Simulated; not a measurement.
**LaF3: levels and charges under dearer methods**

A database entry relaxed whole under r2SCAN at zero pressure (P6_3/mmc, No. 194):

```
La F
1.0
     4.15959    0.00000    0.00000
    -2.07980    3.60231    0.00000
     0.00000    0.00000    7.34319
La F
2 6
Direct
  0.33333 0.66667 0.25000
  0.66667 0.33333 0.75000
  0.00000 0.00000 0.25000
  0.00000 0.00000 0.75000
  0.33333 0.66667 0.58005
  0.66667 0.33333 0.08005
  0.33333 0.66667 0.91995
  0.66667 0.33333 0.41995
```

Its volume is 13.75 Å³ an atom, +0.4 % against the entry's 13.70, which is old or was flagged in a check.

Single points on this cell with plane-wave PAW DFT (r2SCAN 500 eV, hybrids 420 eV; fermi-dirac occupations of width 0.020 eV; no moments): r2SCAN on a 12×12×4 Γ-centred mesh; r2SCAN with spin-orbit coupling on a 6×6×4 Γ-centred mesh; HSE06 on a 6×6×4 Γ-centred mesh; PBE0 on a 6×6×4 Γ-centred mesh.

Question: How do gap, pressure and charges move from level to level?

Answer: The runs give:

| level | gap (eV), or kind | pressure (GPa) | Bader charge of La (e) | Bader charge of F (e) |
| --- | --- | --- | --- | --- |
| r2SCAN | 6.76 | 0.0 | +2.41 | -0.80 |
| r2SCAN with spin-orbit coupling | 6.67 | 0.0 | +2.41 | -0.80 |
| HSE06 | 9.41 | 0.2 | +2.46 | -0.82 |
| PBE0 | 10.22 | 0.1 | +2.46 | -0.82 |

Under r2SCAN the gap is 6.76 eV, over mesh and band path. HSE06 moves it by +2.65 eV and PBE0 by +3.46 eV; PBE0 keeps its exact exchange at long range, which widens the gap over HSE06's by 0.81 eV on their common mesh. Spin-orbit coupling moves the r2SCAN gap by -0.09 eV. The charge on La goes from +2.41 to +2.46 e under HSE06.

Caveats: the relaxation kept the start's symmetry; HSE06 is read on its mesh and at the zone's corners, PBE0 on its mesh alone; hybrid pressures are good to a few tenths of a GPa; pressure is positive in compression.

Time and hardware: 5 timed runs behind this (inputs of 8 atoms) needed 33 s to 6.3 min of wall time each (median 1.8 min), on 2 threads of Intel Xeon Platinum 8375C (Ice Lake). Launch command: `dft run input.yaml --threads 2 --pin off --max-ram 5632MiB --backend cpu --events-out ev --progress --plain --runs-dir out`. The hosts were shared with other jobs. The program was a development build.
